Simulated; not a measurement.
# SiO2 (P4_2/mnm): notebook, part 2 of 2

## Step 3: Phonons, PBE

File input.yaml:

```yaml
crystal:
  lattice:
    - [4.233169, 0.0, 0.0]
    - [0.0, 4.233169, 0.0]
    - [0.0, 0.0, 2.693495]
  atoms:
    - { symbol: Si, position: [0.0, 0.0, 0.0] }
    - { symbol: Si, position: [0.5, 0.5, 0.5] }
    - { symbol: O, position: [0.806839, 0.193161, 0.5] }
    - { symbol: O, position: [0.306839, 0.306839, 0.0] }
    - { symbol: O, position: [0.193161, 0.806839, 0.5] }
    - { symbol: O, position: [0.693161, 0.693161, 0.0] }
hamiltonian:
  xc: pbe
  pseudopotentials: { kind: paw }
kpoints:
  mp_grid: { grid: [6, 6, 8] }
scf:
  occupations: { method: fixed }
phonons:
  method: dfpt
  dielectric: true
  rigid_motions: translations
```

Potentials or basis: built-in PAW.

Started as:

```console
$ dft run input.yaml --threads 2 --pin off --max-ram 5632MiB --backend cpu --events-out ev --progress --plain --runs-dir out
```

Log:

```text
Warning: RAYON_NUM_THREADS=2 ignored (pool sized by the plan → 2); use --threads N
Engine: dft, x86_64-unknown-linux-gnu
Pseudopotentials: kind: paw
Pseudopotential: Si, paw, valence charge 4, recommended cutoff 420 eV (normal), Si.paw
Pseudopotential: O, paw, valence charge 6, recommended cutoff 420 eV (normal), O.paw
Functional definition: PBE
  parameter kappa = 0.804
  parameter beta = 0.06672455060314922
  exchange = pbe_x(kappa = kappa, mu = beta*pi^2/3)
  correlation = pbe_c(beta = beta)
Crystal: 6 atoms, lattice volume = 48.267 Å³
Basis set: ecut = 420 eV, 961 PW (Γ), exchange–correlation on 60×60×40 points (8 copies of the dense FFT grid, shifted against one another)
Bands: 22, of which v1, the nominal top of the filled ones, is band 16 counted from 1 (15 counted from 0)
Symmetry: 16 space group operations
k-points: 148 of 288 (irreducible under 1 space group operation, time reversal used)
Non-local potential: Si, projectors of the file, l = 0: 2, l = 1: 2, l = 2: 2
Non-local potential: O, projectors of the file, l = 0: 2, l = 1: 2, l = 2: 1
PAW form: soft (Blöchl's): semilocal exchange-correlation on the pseudo side does not see the compensation charge
PAW one-centre angular grid: Si, 110 points (default); XC on 64 Gauss nodes
PAW one-centre angular grid: O, 110 points (default); XC on 64 Gauss nodes
Initial density: superposition of atomic densities (neutral atoms: chi_scale 0, normalization atom), corrected by the library's trained network
Initial wavefunctions: pseudopotential atomic-orbital guess
Functional: x = pbe(κ = 0.804, μ = 0.2195149727645171), c = pbe(β = 0.06672455060314922)
SCF iter   1: F=—  HF=-3547.017560 eV  |F-HF|=—  |Δ(HF+E_count)|=         —  Δρ=2.84e-3  dr2=1.25e-3  ethr=1.77e-3  ⟨swp⟩=4.6  Hψ=14675  notcnv=0  defer=582
preconditioner: auto → none  [insulator: Δε(μ)=5.031 eV  Ē_g=18.320 eV  n_scr=10 (ndim 8)  ℏωp=30.2 eV  f_vac=0.000  ε∞_Penn≈3.7]
SCF iter   2: F=—  HF=-3547.018362 eV  |F-HF|=—  |Δ(HF+E_count)|=   8.03e-4  Δρ=1.43e-3  dr2=3.08e-4  ethr=3.92e-6  ⟨swp⟩=2.0  Hψ=7019  notcnv=0  defer=592
SCF iter   3: F=—  HF=-3547.018481 eV  |F-HF|=—  |Δ(HF+E_count)|=   1.19e-4  Δρ=6.05e-4  dr2=5.37e-5  ethr=9.63e-7  ⟨swp⟩=2.0  Hψ=5071  notcnv=0  defer=592
SCF iter   4: F=—  HF=-3547.018526 eV  |F-HF|=—  |Δ(HF+E_count)|=   4.44e-5  Δρ=9.09e-5  dr2=2.46e-6  ethr=1.68e-7  ⟨swp⟩=2.5  Hψ=5725  notcnv=0  defer=559
SCF iter   5: F=—  HF=-3547.018526 eV  |F-HF|=—  |Δ(HF+E_count)|=   2.96e-7  Δρ=2.71e-5  dr2=2.41e-7  ethr=7.70e-9  ⟨swp⟩=2.1  Hψ=5229  notcnv=0  defer=324
SCF iter   6: F=—  HF=-3547.018525 eV  |F-HF|=—  |Δ(HF+E_count)|=   5.54e-8  Δρ=7.31e-6  dr2=1.56e-8  ethr=7.54e-10  ⟨swp⟩=2.4  Hψ=5120  notcnv=0  defer=324
SCF iter   7: F=—  HF=-3547.018525 eV  |F-HF|=—  |Δ(HF+E_count)|=   2.80e-9  Δρ=1.88e-6  dr2=1.07e-9  ethr=4.88e-11  ⟨swp⟩=2.5  Hψ=5310  notcnv=0  defer=324
SCF iter   8: F=-3547.018525 eV  HF=-3547.018525 eV  |F-HF|=4.00e-11  |Δ(HF+E_count)|=  2.95e-10  Δρ=4.22e-7  dr2=5.21e-11  ethr=1.00e-12  ⟨swp⟩=11.2  Hψ=23652  notcnv=0
SCF 1 converged in 8 iterations: F = -3547.018525 eV  dr2 = 5.21e-11
DFPT response loops at Γ: preconditioner auto → none (the input reference at scf.mixing.eps_inf says where Resta's filter doesn't serve); β = 0.50; Broyden in place of MSR1
── the response to a field inside a basis, on 6×6×8 k-points: an SCF that follows is theirs, and a resumed run solves both again ──
Bands: 17, of which v1, the nominal top of the filled ones, is band 16 counted from 1 (15 counted from 0)
k-points: 24 of 288
Initial density: handed on by an earlier stage of this run
Initial wavefunctions: pseudopotential atomic-orbital guess (no wavefunctions were taken with the density)
Eigensolver: Dense (24 Hₖ)
SCF iter   1: F=—  HF=-3547.021623 eV  |F-HF|=—  |Δ(HF+E_count)|=         —  Δρ=7.27e-4  dr2=3.97e-5  ethr=1.00e-1
preconditioner: auto → none  [insulator: Δε(μ)=5.599 eV  Ē_g=15.707 eV  n_scr=10 (ndim 8)  ℏωp=30.2 eV  f_vac=0.000  ε∞_Penn≈4.7]
SCF iter   2: F=—  HF=-3547.021637 eV  |F-HF|=—  |Δ(HF+E_count)|=   1.35e-5  Δρ=3.19e-4  dr2=1.05e-5  ethr=1.24e-7
SCF iter   3: F=—  HF=-3547.021644 eV  |F-HF|=—  |Δ(HF+E_count)|=   7.07e-6  Δρ=1.25e-4  dr2=1.84e-6  ethr=3.29e-8
SCF iter   4: F=-3547.021644 eV  HF=-3547.021644 eV  |F-HF|=1.35e-8  |Δ(HF+E_count)|=   4.31e-7  Δρ=1.06e-5  dr2=1.66e-8  ethr=5.76e-9
SCF 1 converged in 4 iterations: F = -3547.021644 eV  dr2 = 1.66e-8
DFPT response loops at Γ: mixed as the last ones told, above
SCF converged after 8 iterations
Free energy (F): -3547.018525 eV
Harris-Foulkes:  -3547.018525 eV  (|F-HF|=4.00e-11)
Internal energy: -3547.018525 eV  (E = F + TS)
E sigma→0 (E₀):  -3547.018525 eV
Fermi energy:    10.006248 eV
--- Per-component energies (eV) ---
  E_band       = 53.206906
  E_kinetic    = 810.574977
  E_local      = -1244.055178  (includes V_loc(G=0)·N_el)
  E_nonlocal   = 235.651470
  E_hartree    = 440.696953
  E_xc         = -411.032715
  E_vxc        = -478.413097  (∫ρ·V_xc dr)
  E_paw        = -1661.184049  (= ΣΔE_a)
  E_vpaw       = -151.955682  (= ΣTr[D̂ρ^β])
  E_aug_tail   = 0.010304  (compensation charges beyond the density's cutoff)
  E_ewald      = -1717.680287
  E_smearing   = -0.000000  (= −TS)
  E_closure    = -0.000000  (closes the sum)
  Σ components = -3547.018525   (vs F -3547.018525, Δ=0.00e0)
--- Band table (eV; the first three rows and the last of 148) ---
  k-point 0: bands = ["-12.1877", "-8.7319", "-8.7319", "-8.5576", "-0.6028", "3.7933", "3.7933", "4.0794", "4.7921", "5.0644", "6.9867", "6.9867", "7.5108", "9.1563", "9.1563", "10.0062", "15.0378", "16.6100", "18.2994", "18.2994", "21.1013", "21.4982"]
  k-point 1: bands = ["-11.9876", "-8.6316", "-8.6316", "-8.5333", "-0.5282", "3.9643", "3.9643", "4.2468", "4.2995", "4.7764", "6.3156", "6.3156", "6.7799", "9.0142", "9.0142", "9.8329", "15.7857", "17.6460", "19.1621", "19.1621", "20.2806", "22.4134"]
  k-point 2: bands = ["-11.4144", "-8.5620", "-8.3742", "-8.3742", "-0.3661", "3.4177", "3.6671", "4.4382", "4.4382", "4.9385", "4.9545", "4.9545", "5.6478", "8.5611", "8.5611", "9.2772", "16.9997", "19.5140", "20.0199", "20.9644", "20.9644", "23.5275"]
  k-point 147: bands = ["-9.3159", "-9.3159", "-8.1708", "-8.1708", "-0.4879", "-0.4879", "2.1347", "2.1347", "5.5541", "5.5541", "5.6818", "5.6818", "8.2861", "8.2861", "8.5370", "8.5370", "16.8373", "16.8373", "20.7242", "20.7242", "21.6091", "21.6091"]
--- Phonons (Γ-DFPT): 4 representative perturbations + reference, on 148 of 288 k-points (Σ response iterations 12) ---
  k mesh reduced under 1 symmetry operation, with k and −k counted as one. Each operation leaves every solved perturbation unchanged. A smaller set is not considered because the run solves the response to a homogeneous field
  ASR residual: 2.519e-4 → 0.000e0 eV/Å²; symmetrization residual: 2.454e-6 eV/Å²
  ASR residual per site (eV/Å²): 4.84e-5 4.84e-5 2.52e-4 2.52e-4 2.52e-4 2.52e-4
  Γ frequencies (cm⁻¹): 0.00 0.00 0.00 221.79 368.83 428.28 428.28 534.34 534.34 557.04 557.04 571.43 625.21 718.27 720.90 794.79 794.79 904.42
  ε∞ (high-frequency dielectric tensor):
        3.426417     0.000000     0.000000
        0.000000     3.426417     0.000000
        0.000000     0.000000     3.605942
  ε⁰ (static dielectric tensor: ions relaxed, cell fixed):
       12.956328     0.000000     0.000000
        0.000000    12.956328     0.000000
        0.000000     0.000000     9.474223
  ε⁰ − ε∞ (ionic part):
        9.529911     0.000000     0.000000
        0.000000     9.529911     0.000000
        0.000000     0.000000     5.868281
  softest optical mode at Γ: 221.79 cm⁻¹; the repairs (sum rule, projections) moved no ω² at Γ by more than (2.43 cm⁻¹)²
  Born effective charges Z* (e; rows j = field, columns β = displacement):
    site 0:
         3.84217    0.41138   -0.00000
         0.41138    3.84217    0.00000
         0.00000    0.00000    4.10208
    site 1:
         3.84217   -0.41138    0.00000
        -0.41138    3.84217    0.00000
         0.00000    0.00000    4.10208
    site 2:
        -1.92109    0.60518   -0.00000
         0.60518   -1.92109    0.00000
        -0.00000   -0.00000   -2.05104
    site 3:
        -1.92109   -0.60518   -0.00000
        -0.60518   -1.92109   -0.00000
         0.00000   -0.00000   -2.05104
    site 4:
        -1.92109    0.60518   -0.00000
         0.60518   -1.92109    0.00000
        -0.00000   -0.00000   -2.05104
    site 5:
        -1.92109   -0.60518   -0.00000
        -0.60518   -1.92109   -0.00000
         0.00000   -0.00000   -2.05104
  Z* charge neutrality: 3.314e-3 e pre-enforcement
  solved inside a basis spanned on kpoints, on 6×6×8 k-points, its susceptibility summed on 8×8×12: ε∞ is read to err by 9.0e-3, Z* by 1.5e-2 e (field_mesh: kpoints solves on kpoints); Z* is corrected for what the basis lacks
  optical modes at Γ without the LO–TO term, one row a degenerate level:
      ω (cm⁻¹)  modes    IR ((D/Å)²/amu)
        221.79      1             0.0000
        368.83      1             0.0000
        428.28      2            70.9575
        534.34      2             2.6314
        557.04      2             0.0000
        571.43      1             0.0000
        625.21      1            51.9104
        718.27      1             0.0000
        720.90      1             0.0000
        794.79      2            22.2737
        904.42      1             0.0000
  optical modes at Γ + LO–TO along q̂ = [1.0000, 0.0000, 0.0000]:
      ω (cm⁻¹)  modes    IR ((D/Å)²/amu)
        221.79      1             0.0000
        368.83      1             0.0000
        428.28      1            35.4788
[... 25 lines left out ...]
        904.42      1             0.0000
        992.90      1            41.0185
  optical modes at Γ + LO–TO along q̂ = [0.0000, 0.0000, 1.0000]:
      ω (cm⁻¹)  modes    IR ((D/Å)²/amu)
        221.79      1             0.0000
        368.83      1             0.0000
        428.28      2            70.9575
        534.34      2             2.6314
        557.04      2             0.0000
        571.43      1             0.0000
        718.27      1             0.0000
        720.90      1             0.0000
        794.79      2            22.2737
        904.42      1             0.0000
       1013.42      1            51.9104
```

second_order_force_constants.tsv:

```text
# format = dft-second-order-force-constants/2
# a1_ang = 4.233169e0 0e0 0e0
# a2_ang = 0e0 4.233169e0 0e0
[... 59 lines left out ...]
0	5	0	0	0	5	1.9121835103922938e-1	2.165543298568906e-2	-1.1675309687597422e-23	2.165543298568906e-2	1.9121835103922938e-1	5.997059441009451e-24	1.1675309687597422e-23	-5.997059441009451e-24	-1.3689080523244261e0
[... 28 lines left out ...]
5	4	0	0	0	4	-8.655791799275908e0	1.8177861224033845e-1	-1.6629776898201493e-24	-1.8177861224033845e-1	-1.3365998059030293e-1	-2.085184460810757e-24	1.4897867490668593e-23	-4.5322604396134644e-24	-3.976270716813082e0
5	5	0	0	0	5	2.0520017549301635e1	9.332370958436174e0	-1.5974925579930347e-23	9.332370958436174e0	2.052001754930163e1	1.3906974048547778e-23	-1.5974925579930347e-23	1.3906974048547778e-23	1.847934406228002e1
```

Wall time 54 s (2 threads of AMD EPYC 7R13 (Zen 3), shared host); peak memory 0.94 GiB.

Results:

```yaml
Free_energy: -3547.0185 eV
Band_gap_on_the_k_mesh: 5.03 eV, direct
Electronic_dielectric_tensor_diagonal: 3.43, 3.43, 3.61
Born_charges_mean_of_the_diagonal: Si +3.93; O -1.96 e
Highest_phonon_frequency_at_Γ_LO-TO_splitting_left_out: 904 cm⁻¹
Static_dielectric_tensor_diagonal: 12.96, 12.96, 9.47
```

Levels at points of the mesh, in eV from the valence-band top:
```
              k point  band 12  band 13  band 14  band 15  band 16  band 17  band 18  band 19  band 20  band 21
   (0.00, 0.00, 0.00)    -3.02    -2.50    -0.85    -0.85     0.00     5.03     6.60     8.29     8.29    11.10
  (0.00, 0.00, -0.50)    -4.45    -2.88    -2.88    -2.56    -2.56     8.65     8.65    12.25    12.25    12.34
  (0.00, -0.50, 0.00)    -3.70    -2.61    -2.61    -1.04    -1.04     7.30     7.30     8.89     8.89    10.81
 (0.00, -0.50, -0.50)    -3.79    -2.20    -2.20    -1.67    -1.67     8.45     8.45     9.48     9.48    12.12
  (-0.50, 0.00, 0.00)    -3.70    -2.61    -2.61    -1.04    -1.04     7.30     7.30     8.89     8.89    10.81
 (-0.50, 0.00, -0.50)    -3.79    -2.20    -2.20    -1.67    -1.67     8.45     8.45     9.48     9.48    12.12
 (-0.50, -0.50, 0.00)    -3.14    -2.54    -2.54    -2.16    -2.16     7.02     7.02     9.79     9.79    12.72
(-0.50, -0.50, -0.50)    -4.32    -1.72    -1.72    -1.47    -1.47     6.83     6.83    10.72    10.72    11.60
```

Phonon frequencies in cm⁻¹ (negative: imaginary):
```
              q point                                                        frequencies
(0.000, 0.000, 0.000)  0 0 0 222 369 428 428 534 534 557 557 571 625 718 721 795 795 904
```

Electronic dielectric tensor:
```
3.43 0.00 0.00
0.00 3.43 0.00
0.00 0.00 3.61
```

Born effective charge tensors (e):
atom 1, Si
```
3.84 0.41 0.00
0.41 3.84 0.00
0.00 0.00 4.10
```
atom 2, Si
```
 3.84 -0.41  0.00
-0.41  3.84  0.00
 0.00  0.00  4.10
```
atom 3, O
```
-1.92  0.61  0.00
 0.61 -1.92  0.00
 0.00  0.00 -2.05
```
atom 4, O
```
-1.92 -0.61  0.00
-0.61 -1.92  0.00
 0.00  0.00 -2.05
```
atom 5, O
```
-1.92  0.61  0.00
 0.61 -1.92  0.00
 0.00  0.00 -2.05
```
atom 6, O
```
-1.92 -0.61  0.00
-0.61 -1.92  0.00
 0.00  0.00 -2.05
```

Static dielectric tensor, electrons and zone-centre modes:
```
12.96  0.00  0.00
 0.00 12.96  0.00
 0.00  0.00  9.47
```

A k mesh can miss the band edges.
